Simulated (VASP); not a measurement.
Input of a VASP 6.6.1 run:

Contents of INCAR:

```
SYSTEM = TiSi
  ALGO = Fast
  EDIFF = 1E-6
  ENCUT = 520
  GGA = PS
  ISIF = 2
  ISMEAR = -1
  LASPH = .TRUE.
  LCHARG = .FALSE.
  LDAU = .TRUE.
  LDAUJ = 0 0
  LDAUL = 2 -1
  LDAUPRINT = 1
  LDAUTYPE = 2
  LDAUU = 3 0
  LMAXMIX = 4
  LREAL = .FALSE.
  LWAVE = .FALSE.
  NELM = 100
  PREC = Accurate
  SIGMA = 0.05
```

Contents of KPOINTS:

```
k-points
0
G
  7 10 10
  0 0 0
```

The input POSCAR:

```
TiSi
1.0
    3.7989490000      0.0000000000      0.0000000000
    0.0000000000      1.8066970000      2.1394810000
    0.0000000000     -1.8066970000      2.1394810000
Ti Si
1 1
Direct
    0.0000000000      0.0448360000      0.0448360000
    0.5000000000      0.5566640000      0.5566640000
```

Potentials or basis: VASP PAW PBE potentials, release 64 (Ti_sv, Si).

The run is started by

```console
$ cat potpaw_PBE.64/Ti_sv/POTCAR potpaw_PBE.64/Si/POTCAR > POTCAR
$ mpirun -np 1 vasp_std > vasp.out
```

(1) Predict the band gap on the k mesh.

(2) Estimate the pressure.

(3) Predict the largest force.

Answers

(1) none (metal or under the smearing width).

(2) 0.7 GPa.

(3) 0.053 eV/Å.

Caveat: the PAW data sets were made with another functional, which shifts forces and pressure a little; U without spin polarisation on a metal has little footing; the U is typed as a test and isn't derived for this compound.

Run time: the PBEsol+U single point behind this (2 atoms in its input) took 89 s of wall time on one MPI rank of Intel Xeon Platinum 8488C (Sapphire Rapids). The host was shared with other jobs.
